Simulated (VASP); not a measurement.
Here is a VASP 6.6.1 calculation.

Contents of INCAR:

```
SYSTEM = LiTaO3
PREC = Accurate
ENCUT = 600
EDIFF = 1E-6
ISMEAR = 0
SIGMA = 0.03
LREAL = .FALSE.
LASPH = .TRUE.
NELM = 80
ALGO = Normal
ISIF = 3
LWAVE = .FALSE.
LCHARG = .FALSE.
IBRION = 2
NSW = 90
EDIFFG = -0.01
KPAR = 4
```

KPOINTS

```
regular mesh
0
G
  6 6 6
  0 0 0
```

Contents of POSCAR:

```
LiTaO3
1.0
    2.5770000000      1.4878316437      4.5943333333
   -2.5770000000      1.4878316437      4.5943333333
    0.0000000000     -2.9756632874      4.5943333333
Li Ta O
2 2 6
Direct
    0.2808000000      0.2808000000      0.2808000000
    0.7808000000      0.7808000000      0.7808000000
    0.0009000000      0.0009000000      0.0009000000
    0.5009000000      0.5009000000      0.5009000000
    0.1192700000      0.3637000000      0.7264300000
    0.7264300000      0.1192700000      0.3637000000
    0.3637000000      0.7264300000      0.1192700000
    0.2264300000      0.8637000000      0.6192700000
    0.8637000000      0.6192700000      0.2264300000
    0.6192700000      0.2264300000      0.8637000000
```

Potentials or basis: VASP PAW LDA potentials, release 64 (Li_sv, Ta_pv, O).

Run with:

```console
$ cat potpaw_LDA.64/Li_sv/POTCAR potpaw_LDA.64/Ta_pv/POTCAR potpaw_LDA.64/O/POTCAR > POTCAR
$ mpirun -np 4 vasp_std > vasp.out
```

(1) What does it give for the space group after relaxing (to 0.05 Å)?

(2) What does it give for the band gap on the k mesh?

Results:

(1) R3c (No. 161).

(2) 3.75 eV, indirect (least direct gap 3.78 eV).

Caveat: spin-orbit coupling is left out, which moves the levels of the heavy elements.

Cost: the LDA cell relaxation behind this (10 atoms in its input) took 11 min on 4 MPI ranks of AMD EPYC 7R13 (Zen 3). The host was shared, so the time is rough.
